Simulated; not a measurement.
## SCF questions for V

V is taken as an experimental structure (space group Im-3m), 1 atom in the cell. Source: COD entry 4117482, which need not be the ambient phase.

```
CELL_PARAMETERS angstrom
-1.51016 1.51016 1.51016
1.51016 -1.51016 1.51016
1.51016 1.51016 -1.51016
ATOMIC_POSITIONS crystal
V 0.00000 0.00000 0.00000
```

Numbers behind element symbols give the atom's place in this list.

Theory: DFT, PBE, PAW, plane waves, scalar-relativistic.

| Item | Value |
| --- | --- |
| Plane-wave cutoff | 420 eV |
| k-point mesh | 11×11×11 (Γ-centred) |
| Occupations | Fermi–Dirac smearing, 0.1 eV |
| Valence electrons | 13 |
| Spin | collinear, starting moments V1 2.00 μB |

The starting density is a sum of atomic densities. β is the mixing step of the charge; the magnetisation has a step of its own, which the program sets unless it is named.

With one magnetic atom in the cell its copies can only be parallel; orders in a larger cell may lie lower. Only one magnetic start was run, with no search, so the state need not be the lowest.

Default run: converged in 15 iterations, non-magnetic, no gap on the k-mesh. The search for lower states is off, and runs that name a mixer don't switch to direct minimisation.

(1) Outcome with Anderson, β 0.02, history 8, no preconditioner (limit 70 iterations)?

(2) Change to density-residual threshold 1e-3 eV. Does it converge, and to what?

(3) Outcome with cold smearing, width 0.3 eV (limit 70 iterations)?

(4) Rank these settings by the iterations they needed, fewest first.
A. Broyden, β 0.3, preconditioner local Kerker
B. direct minimisation
C. Broyden, β 0.9, history 3, no preconditioner
D. 2 bands beyond the filled ones
E. Anderson, β 0.02, history 8, no preconditioner

Results:

(1) Converged in 69 iterations: the same free energy.

(2) Converged in 15 iterations: the same free energy, the program's other tests kept it going past the loose threshold.

(3) Converged in 15 iterations: free energy shifted by +33.7 meV/atom, zero-width estimate shifted by +3.8 meV/atom, pressure -4.1 GPa against -3.7.

(4) B (11), D (15), C (19), A (22), E (69).

Cost: 8 timed runs behind this took 1.1 to 3.7 s of wall time each (median 1.4 s), on 2 threads of Arm Neoverse V2. Launch command: `dft run input.yaml --threads 2 --pin off --max-ram 5120MiB --backend cpu --events-out ev --progress --plain --runs-dir out`. The hosts were shared, so the times are rough. The program was a development build.
